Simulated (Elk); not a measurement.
**Find the missing element**

Cell vectors (Å):

```
 4.7595  0.0000  0.0000
 0.0000  1.4754  2.7002
 0.0000 -1.4754  2.7002
```

```json
{"atom": "Cd", "a": "0.5000", "b": "0.6606", "c": "0.6606"}
{"atom": "X", "a": "0.0000", "b": "0.3394", "c": "0.3394"}
```

Computed with LDA, all-electron APW+lo in Elk 11.2.3 with local patches, scalar-relativistic. k mesh 6×10×10, Fermi-Dirac smearing of 0.054 eV, RKmax 7.5, momentum cutoff 8 bohr⁻¹.

Directional Compton profiles J(p) of the electrons in bands (cores left out) of a crystal in the impulse approximation, Kohn-Sham momentum density, no correlation correction, a cell; Cartesian axes as in the cell vectors.

| Property | Result |
| --- | --- |
| Directions | x, y, z |

```
momentum (bohr⁻¹)  profile first (bohr)
                0                  11.1
             0.25                 10.88
              0.5                 9.752
             0.75                 8.116
                1                 7.263
             1.25                 6.266
              1.5                 5.163
             1.75                 4.163
                2                 3.186
             2.25                 2.407
              2.5                 1.807
             2.75                  1.29
                3                 0.934
             3.25                 0.678
              3.5                 0.478
             3.75                 0.352
                4                 0.263
```

Problem. All X atoms are one element. Which one was computed?

Solution. Ag; the crystal is CdAg (Amm2, a database entry that needn't be its stable phase).

Limits of these numbers: this read-out of Elk was held against a second program or published values on a few crystals only; momentum cutoff trims the tails of tight shells; anisotropy of a metal carries mesh noise.

Run time: the Elk run behind this (2 atoms in its input, one SCF iteration) took 6.7 min of wall time on one thread of Arm Neoverse N1. Launch command: `OMP_NUM_THREADS=1 elk`. The host was shared with other jobs.
